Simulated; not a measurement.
# TiSb, one cell by several methods

```
Ti Sb
1.0
     4.10330   -0.02052   -0.02052
    -2.06942    3.56382   -0.00751
    -0.03142   -0.03142    6.28360
Ti Sb
2 2
Direct
  0.00000 0.00000 0.00000
  0.00000 0.00000 0.50000
  0.33333 0.66667 0.25000
  0.66667 0.33333 0.75000
```

Atom numbers follow the list: Ti1, Ti2, Sb3, Sb4.

The geometry is COD entry 1531830, unchecked; take it as a test cell. The listed cell was then made from it by scaling, straining or moving an atom.

Spin–orbit coupling is left out, though it moves levels of the heavy atoms by tenths of an eV or more.

Methods: DFT, LDA, PAW with the program's default frozen-core files, scalar-relativistic; DFT, LDA, all-electron PAW with datasets made for the crystal, scalar-relativistic; DFT, LDA, all-electron LAPW, scalar-relativistic.

For PAW: a Γ-centred 12×12×7 k mesh, Fermi–Dirac smearing of 0.03 eV, cutoff 420 eV, no spin polarisation; the PAW files were made with PBE, and the program remakes their frozen cores for this functional. The crystal-made all-electron datasets (AE datasets) take a cutoff of 240 eV at this cell. LAPW targets a basis error of 1 meV/atom. The runs share mesh, smearing and spin set-up. Plane-wave (PAW) pressures include the program's estimate of the Pulay term.

Stress and pressure are positive in compression.

The change that made this cell: equal xy, yz and zx engineering shear strains of -1 %.

Spin–orbit coupling is left out, which moves gradients at and beside heavy atoms by some per cent and at worst by a factor of two.

In a metal, gradients converge slowly with the k mesh: the values move by tens of per cent from one mesh to another, at times in sign, so only the comparison on one mesh counts.

```json
{"quantity": "pressure (GPa)", "PAW": "-8.47", "AE datasets": "-8.46", "LAPW": "-8.46"}
{"quantity": "stress xx (GPa)", "PAW": "-8.28", "AE datasets": "-8.26", "LAPW": "-8.26"}
{"quantity": "stress zz (GPa)", "PAW": "-8.86", "AE datasets": "-8.85", "LAPW": "-8.84"}
{"quantity": "stress yz (GPa)", "PAW": "0.79", "AE datasets": "0.79", "LAPW": "0.79"}
{"quantity": "stress xz (GPa)", "PAW": "0.79", "AE datasets": "0.79", "LAPW": "0.79"}
{"quantity": "stress xy (GPa)", "PAW": "0.47", "AE datasets": "0.47", "LAPW": "0.47"}
{"quantity": "force on Sb3, x (eV/Å)", "PAW": "-0.055", "AE datasets": "-0.056", "LAPW": "-0.056"}
{"quantity": "largest principal field gradient Vzz at Ti1 (10²¹ V/m²)", "PAW": "-5.51", "AE datasets": "-5.61", "LAPW": "–"}
{"quantity": "largest principal field gradient Vzz at Ti2 (10²¹ V/m²)", "PAW": "-5.54", "AE datasets": "-5.63", "LAPW": "–"}
{"quantity": "largest principal field gradient Vzz at Sb3 (10²¹ V/m²)", "PAW": "3.44", "AE datasets": "3.47", "LAPW": "–"}
```

PAW's pressure differs from the LAPW value by about 0.01 GPa or less.

Timing: 3 timed runs behind this (inputs of 4 atoms) took 82 s to 8.2 min of wall time each, on one thread of Arm Neoverse V1. Launch command: `dft run input.yaml --threads 1 --pin off --max-ram 4096MiB --backend cpu --events-out ev --progress --plain --runs-dir out`. The hosts were shared, so the times are rough. The program was a development build.
